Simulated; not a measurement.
**YCuTe2 under changes of volume**

One of the cells (28.377 Å³/atom); the others are scaled copies at fixed shape and fractional positions:

```
Te Y Cu
1.0
     4.35820    0.00000    0.00000
    -2.17910    3.77432    0.00000
     0.00000    0.00000    6.90057
Te Y Cu
2 1 1
Direct
  0.66667 0.33333 0.26497
  0.33333 0.66667 0.74514
  0.00000 0.00000 0.99056
  0.33333 0.66667 0.36533
```

The cell comes from a database or a generator and needn't be the stable form of this composition.

```yaml
Program: an electronic-structure code
Functional: PBE
Potentials_or_basis: built-in PAW
Cutoff: "420 eV (not typed: the program's choice for these potentials)"
k_mesh: 7 × 7 × 4
Occupations: fermi-dirac, width 0.05 eV
Spin: no spin polarisation
```

```csv
volume (Å³/atom),energy over the lowest point (meV/atom),pressure (GPa),gap on the mesh (eV),largest force (eV/Å)
26.675,23.28,4.3,0.52,0.272
27.242,10.78,2.8,0.56,0.181
27.810,3.18,1.5,0.59,0.095
28.377,0.00,0.3,0.63,0.045
28.945,0.77,-0.7,0.66,0.064
29.512,?,?,?,?
30.080,12.63,-2.5,0.72,0.207
```

**Question.** What does the run at 29.512 Å³/atom give?

**Answer.** Energy over the lowest point 5.10 meV/atom; pressure -1.7 GPa; gap on the mesh 0.69 eV; largest force 0.138 eV/Å.

Worked out: A Birch-Murnaghan fit of order 3 (a polynomial in V^(-2/3)) to the other rows has its minimum at 28.54 Å³/atom with B0 = V·E''(V) = 54 GPa and B' = 4.4 at fixed shape and positions, which overstates the stiffness. It gives 5.10 meV/atom at 29.512 Å³/atom, against the run's 5.10, and -dE/dV = -1.7 GPa, against -1.7. A straight line through the other rows of the gap, of slope 1.66 eV per unit of ln V, gives 0.69 eV, against the run's 0.69.

Energies are extrapolated to zero smearing.

Caveats: odd divisions of the mesh miss points on the zone boundary, where band edges often lie, so the gap on the mesh can be too wide; spin-orbit coupling is left out, which moves the levels of the heavy elements.

A mesh can miss the band edges.

Time and hardware: 7 timed runs behind this (PBE single point; inputs of 4 atoms) needed 4.2 to 6.1 s of wall time each (median 5.4 s), on 2 threads of Intel Xeon at 2.8 GHz (Skylake/Cascade Lake). Launch command: `dft run input.yaml --threads 2 --pin off --max-ram 5120MiB --backend cpu --events-out ev --progress --plain --runs-dir out`. The hosts were shared with other jobs. The program was a development build.
